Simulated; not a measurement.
Runs of the program on NaBi. The structure is tetragonal, space group P4/mmm (No. 123). The conventional cell has a = 3.405 Å, b = 3.405 Å, c = 4.867 Å, α = 90.00°, β = 90.00°, γ = 90.00°. Bi (site symmetry 4/mmm) has 4 Bi at 3.41 Å and 8 Na at 3.42 Å as nearest neighbours. Na (site symmetry 4/mmm) has 4 Na at 3.41 Å and 8 Bi at 3.42 Å as nearest neighbours. The cell is a database's computed one.

```tsv
task	level	cell	k mesh	smearing	atoms under strain	gap on the mesh (eV)	pressure (GPa)	relaxed volume (Å³/atom)
single point	PBE	as given	8 × 8 × 6	gaussian 0.025 eV	-	none	0.8	-
density of states	BLYP	as given	8 × 8 × 6	methfessel-paxton 0.2 eV	-	none	2.5	-
elastic constants	LDA	as given	6 × 6 × 5	fermi-dirac 0.05 eV	clamped	none	-1.9	-
single point	PBEsol	as given	8 × 8 × 6	gaussian 0.1 eV	-	none	-0.6	-
relaxation of cell and atoms	PBE+D4	relaxed	8 × 8 × 6	fermi-dirac 0.05 eV	-	-	0.0	27.80
relaxation of cell and atoms	PBEsol+D3(BJ)	relaxed	8 × 8 × 6	fermi-dirac 0.05 eV	-	none	0.0	(b)
elastic constants	PBEsol	as given	6 × 6 × 5	fermi-dirac 0.05 eV	relaxed	none	-0.5	-
relaxation of cell and atoms	PBE+D3(BJ)	relaxed	8 × 8 × 6	fermi-dirac 0.05 eV	-	none	0.0	(c)
single point	PBE	as given	8 × 8 × 6	gaussian 0.026 eV	-	none	0.8	-
single point	LDA	as given	8 × 8 × 6	gaussian 0.1 eV	-	none	(a)	-
```

Alike in all rows: potentials or basis built-in PAW; no spin polarisation; cutoff (eV) 420.

Problem. Estimate the missing entries.

Solution. (a) -2.0; (b) 25.86; (c) 27.13.

Caveats: spin-orbit coupling is left out, which moves the levels of the heavy elements; the PAW data sets come from PBE, with cores solved anew for the run's functional, which leaves a small shift of forces and pressure (some runs); the plane-wave basis is chosen anew once the cell has moved, so the energies of steps on either side of that aren't comparable (some runs); the elastic tensor has a negative eigenvalue, so either the cell is unstable as it stands or the mesh is too thin (some runs); pairwise dispersion overbinds metals, which lowers pressure and volume (some runs).

A k mesh can miss the band edges, and the runs leave out spin-orbit coupling on Bi.

A gap of «none» marks a metal or a gap under the smearing width.

Cost: 10 timed runs behind this (inputs of 2 atoms) took 4.2 to 29 s of wall time each (median 15 s), on 2 threads of Intel Xeon at 2.5 GHz (Skylake/Cascade Lake). Of these: PBEsol single point, 4.2 s; LDA single point, 4.3 s; LDA elastic-constant run, 22 s; PBE+D4 cell relaxation, 22 s; PBEsol+D3(BJ) cell relaxation, 25 s; PBE+D3(BJ) cell relaxation, 29 s. Launch command: `dft run input.yaml --threads 2 --pin off --max-ram 5632MiB --backend cpu --events-out ev --progress --plain --runs-dir out`. This isn't a like-for-like benchmark. The hosts were shared, so the times are rough. The program was a development build.
